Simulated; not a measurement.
Input deck for the program, then the block of the output on the nuclei.

The start is an entry of the Crystallography Open Database (COD).

```yaml
crystal:
  lattice:
    - [0.0, 3.838, 3.838]
    - [3.838, 0.0, 3.838]
    - [3.838, 3.838, 0.0]
  atoms:
    - { symbol: K, position: [0.25, 0.25, 0.25] }
    - { symbol: K, position: [0.75, 0.75, 0.75] }
    - { symbol: Se, position: [0.0, 0.0, 0.0] }
kpoints:
  mp_grid: { grid: [6, 6, 6] }
scf:
  occupations: { method: fermi_dirac, width: 0.02 }
hamiltonian:
  xc: pbe
  pseudopotentials: { kind: paw }
output:
  forces: true
  stress: true
  populations: true
  efg: { quadrupole_moments_barn: { K: 0.0603 }, contact_densities: true }
relax:
  f_tol: 0.02
  max_steps: 60
```

```sh
dft run input.yaml --threads 1 --pin off --max-ram 2560MiB --backend cpu --events-out ev --progress --plain --runs-dir out
```

The run relaxes the ions first, and the block belongs to the relaxed positions.

Of the output, the block on the nuclei alone is shown; the set-up, the SCF iterations, energies, forces and stress are cut. One atom of each set with nearly equal values is shown.

```
--- PAW observables at the nuclei: V_zz in 10²¹ V/m², potentials from the cell's mean, atoms counted from 1 ---
  atom   1  K  V_zz =    +0.000000   η = 0.0000   by run symmetry: forbidden   C_q = +0.0000 MHz
            electrostatic potential = -2062.242827 V   contact ρ = 34768.471019 e/Å³
  atom   3  Se V_zz =    -0.000000   η = 0.0000   by run symmetry: forbidden
            electrostatic potential = -4706.660981 V   contact ρ = 262871.352008 e/Å³
```

The relaxation (1 step) took 3.4 s of wall time (3.3 s of CPU time) and 0.54 GiB at its peak, on 1 thread of Intel Xeon Platinum 8488C (Sapphire Rapids) (x86_64; 16 cores open to the job, memory cap 2.5 GiB, no GPU), a shared host with a load of 0.3 a core.
